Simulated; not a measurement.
# Which start gave this state of CrAgSe₂?

CrAgSe₂ is taken in the coordinates of a database entry, unrelaxed (space group R3m, primitive cell doubled), 8 atoms in the cell. Forces or pressure are large there, so the entry is far from the computed equilibrium and may be faulty or of a sample under other conditions. Source: COD entry 1534300, which need not be the ambient phase.

```yaml
crystal:
  lattice:
    - [-1.84100, -1.06290, -7.07667]
    - [1.84100, 1.06290, -14.15334]
    - [1.84100, -3.18870, 0.00000]
  atoms:
    - { symbol: Ag, position: [0.85200, 0.85200, 0.00000] }
    - { symbol: Ag, position: [0.85200, 0.35200, 0.50000] }
    - { symbol: Cr, position: [0.00000, 0.00000, 0.00000] }
    - { symbol: Cr, position: [0.00000, 0.50000, 0.50000] }
    - { symbol: Se, position: [0.73600, 0.73600, 0.00000] }
    - { symbol: Se, position: [0.73600, 0.23600, 0.50000] }
    - { symbol: Se, position: [0.27500, 0.77500, 0.50000] }
    - { symbol: Se, position: [0.27500, 0.27500, 0.00000] }
```

Site labels below count the atoms in this order, from 1.

All numbers below come from DFT, r2SCAN, PAW, plane waves, scalar-relativistic.

```yaml
plane_wave_cutoff: 500 eV
k_point_mesh: 5×3×5 (Γ-centred)
occupations: Fermi–Dirac smearing, 0.03 eV
valence_electrons: 130
```

Site moments are integrals over atomic spheres and don't add up to the total.

Gaps of semilocal functionals run low against measured ones.

Plain SCF: the run stops at the first self-consistent solution. The default search lets the program follow hints of a lower state (another filling of open shells, a soft direction), where it sees any. With a search on, the program may also reshape the start on open shells. Ends within 0.2 meV/atom and 0.1 μB count as one state.

One run gave this history:

| iteration | Harris–Foulkes energy + 43891 (eV) | largest residual (eV) | M (μB) | absolute moment (μB) |
| --- | --- | --- | --- | --- |
| 1 | 0.6039 | 8.78e+00 | 0.00 | 6.67 |
| 2 | 1.0586 | 2.87e+00 | 0.00 | 6.66 |
| 3 | 1.2187 | 5.67e-01 | 0.00 | 6.69 |
| 4 | 1.0328 | 9.47e-02 | 0.00 | 6.75 |
| 5 | 1.0002 | 1.89e-02 | 0.00 | 6.75 |
| 6 | 1.0030 | 1.29e-02 | 0.00 | 6.75 |
| 7 | 1.0040 | 9.44e-04 | 0.00 | 6.73 |
| 9 | 1.0041 | 6.25e-04 | 0.00 | 6.73 |
| 10 | 1.0038 | 3.19e-05 | 0.00 | 6.73 |
| 11 | 1.0038 | 3.14e-05 | 0.00 | 6.73 |
| 12 | 1.0038 | 3.51e-06 | 0.00 | 6.73 |
| 13 | 1.0038 | 8.93e-07 | 0.00 | 6.73 |
| 14 | 1.0038 | 7.32e-08 | 0.00 | 6.73 |
| 15 | 1.0038 | 6.27e-08 | 0.00 | 6.73 |

It ended antiferromagnetic, site moments Cr3 2.77, Cr4 -2.77 μB, total 0.00 μB per cell, a gap of 0.64 eV on the k-mesh.

Question: These set-ups ended in different states. Which one gave the run above?
A. usual moments times 0.65, signs ++, plain SCF [Cr3 1.95, Cr4 1.95 μB]
B. a moment on one site alone, plain SCF [Cr4 3.00 μB]
C. opposed moments +-, default search for lower states [Cr3 3.00, Cr4 -3.00 μB]

Answer: C. The others ended as follows, with energies against this run: “usual moments times 0.65, signs ++, plain SCF” ferromagnetic, -10.3 meV/atom; “a moment on one site alone, plain SCF” magnetic with very unequal moments on like atoms, +126 meV/atom.

Run times: 3 timed runs behind this (inputs of 8 atoms) took 89 s to 3.4 min of wall time each, on 2 threads (processor not recorded). The program was a development build.
